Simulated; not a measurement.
A run of the program is set up as follows.

Contents of input.yaml:

```yaml
crystal:
  lattice:
    - [4.52, 0.0, 0.0]
    - [-2.26, 3.9144348251, 0.0]
    - [0.0, 0.0, 7.33]
  atoms:
    - { symbol: Te, position: [0.6666666667, 0.3333333333, 0.885] }
    - { symbol: Te, position: [0.3333333333, 0.6666666667, 0.385] }
    - { symbol: Mg, position: [0.6666666667, 0.3333333333, 0.5] }
    - { symbol: Mg, position: [0.3333333333, 0.6666666667, 0.0] }
hamiltonian:
  xc: pbesol
  pseudopotentials: { kind: paw }
kpoints:
  mp_grid: { grid: [7, 7, 4] }
scf:
  occupations: { method: fermi_dirac, width: 0.05 }
output:
  forces: true
  stress: true
  eigenvalues: true
relax:
  f_tol: 0.01
  max_steps: 40
  cell: { stress_tol: 0.05 }
```

Potentials or basis: built-in PAW.

The run is started by

```bash
$ dft run input.yaml --threads 2 --pin off --max-ram 5632MiB --backend cpu --events-out ev --progress --plain --runs-dir out
```

(1) Predict the relaxed volume.

(2) Predict the band gap on the k mesh.

(3) Estimate the relaxed cell.

Results:

(1) 33.38 Å³/atom.

(2) 2.38 eV, direct.

(3) a = 4.562 Å, b = 4.562 Å, c = 7.407 Å, α = 90.00°, β = 90.00°, γ = 120.00°.

Caveat: odd divisions of the mesh miss points on the zone boundary, where band edges often lie, so the gap on the mesh can be too wide; the plane-wave basis is chosen anew once the cell has moved, so the energies of steps on either side of that aren't comparable; spin-orbit coupling is left out, which moves the levels of the heavy elements; the PAW data sets come from PBE, with cores solved anew for the run's functional, which leaves a small shift of forces and pressure.
